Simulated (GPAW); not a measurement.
Input of a GPAW 26.7.0 run:

Contents of run.py:

```python
from ase import Atoms
from ase.filters import FrechetCellFilter
from ase.io import write
from ase.optimize import BFGS
from ase.units import GPa
from gpaw import GPAW, PW, setup_paths

setup_paths.insert(0, '.')

atoms = Atoms(['Co', 'Co', 'Co', 'Ti'],
              cell=[[3.571, 0.0, 0.0],
                    [0.0, 3.571, 0.0],
                    [0.0, 0.0, 3.571]],
              scaled_positions=[[0.5, 0.5, 0.0],
                                [0.5, 0.0, 0.5],
                                [0.0, 0.5, 0.5],
                                [0.0, 0.0, 0.0]],
              pbc=True)
atoms.set_initial_magnetic_moments([2.0, 2.0, 2.0, 1.0])

calc = GPAW(mode=PW(600),
            xc='PBEsol',
            kpts={'size': (6, 6, 6), 'gamma': True},
            occupations={'name': 'fermi-dirac', 'width': 0.05},
            nbands=39,
            convergence={'density': 1e-05, 'forces': 0.0001},
            maxiter=150,
            txt='gpaw.txt')
atoms.calc = calc
opt = BFGS(FrechetCellFilter(atoms, scalar_pressure=2 * GPa), trajectory='relax.traj', logfile='-')
done = opt.run(fmax=0.02, steps=60)
calc.write('gs.gpw')
write('result.traj', atoms)
print('Converged:', done)
print('Cell:', atoms.cell.cellpar().round(4))
print('Volume:', round(atoms.get_volume(), 4))
print(atoms.get_scaled_positions().round(5))
```

Potentials or basis: PAW data sets generated in the run's folder for this functional, pw.

Run with:

```bash
$ gpaw-setup -f PBEsol Co Ti
$ OMP_NUM_THREADS=1 python run.py
```

(1) Estimate the relaxed volume.

(2) Predict the relaxed cell.

(3) What does it give for the space group after relaxing (to 0.05 Å)?

Results:

(1) 11.09 Å³/atom.

(2) a = 3.540 Å, b = 3.540 Å, c = 3.540 Å, α = 90.00°, β = 90.00°, γ = 90.00°.

(3) Pm-3m (No. 221).

Caveat: each step starts from the last one's moments, so a moment once lost doesn't come back; the real-space grid changes only in steps as the cell moves.

Cost: the PBEsol cell relaxation behind this (4 atoms in its input) took 2.5 min of wall time on one thread of Arm Neoverse V2. The host was shared with other jobs.
